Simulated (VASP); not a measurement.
Set up this calculation in VASP 6.6.1, as the native input.

- Task: relaxation of cell and atoms
- Functional: rev-vdW-DF2
- Potentials or basis: VASP PAW PBE potentials, release 64 (Sb, As)
- Cutoff: 600 eV
- k mesh: 11 × 11 × 11
- Occupations: methfessel-paxton, width 0.1 eV
- Spin: no spin polarisation
- Further INCAR settings: ALGO = Normal; EDIFF = 1e-07; IBRION = 2; EDIFFG = -0.005; NSW = 90; ISIF = 3

The structure of SbAs lies in POSCAR:

```
SbAs                                    
1.0
    2.0482927484      1.1825823697      3.5941753000
   -2.0482927484      1.1825823697      3.5941753000
    0.0000000000     -2.3651647393      3.5941753000
  Sb              As            
     1     1
Direct
     0.2325972687765030    0.2325972687765030    0.2325972687765033
     0.7674007312234949    0.7674007312234949    0.7674007312234945
```

The cell is a database's computed one.

These files were run (other wordings do the same):

INCAR

```
SYSTEM = SbAs
  AGGAC = 0.0
  ALGO = Normal
  EDIFF = 1E-7
  EDIFFG = -0.005
  ENCUT = 600
  GGA = MK
  IBRION = 2
  ISIF = 3
  ISMEAR = 1
  LASPH = .True.
  LCHARG = .False.
  LREAL = .False.
  LUSE_VDW = .True.
  LWAVE = .False.
  NELM = 80
  NSW = 90
  PARAM1 = 0.1234
  PARAM2 = 0.711357
  PREC = Accurate
  SIGMA = 0.1
  ZAB_VDW = -1.8867
```

KPOINTS

```
k-points
0
Gamma
  11 11 11
  0 0 0
```

Potentials or basis: VASP PAW PBE potentials, release 64 (Sb, As).

Launch:

```console
$ cat potpaw_PBE.64/Sb/POTCAR potpaw_PBE.64/As/POTCAR > POTCAR
$ mpirun -np 1 vasp_std > vasp.out
```

Results of the run:

```
Pressure after relaxing      : 0.0 GPa
Largest force after relaxing : 0.004 eV/Å
Band gap on the k mesh       : none (metal or under the smearing width)
```

Caveat: the relaxation stopped at its first step, so nothing moved; the PAW data sets were made with another functional, which shifts forces and pressure a little.

Wall time 100 s on 1 thread of Intel(R) Xeon(R) 6975P-C (Granite Rapids), on a shared host, peak memory 0.52 GiB.
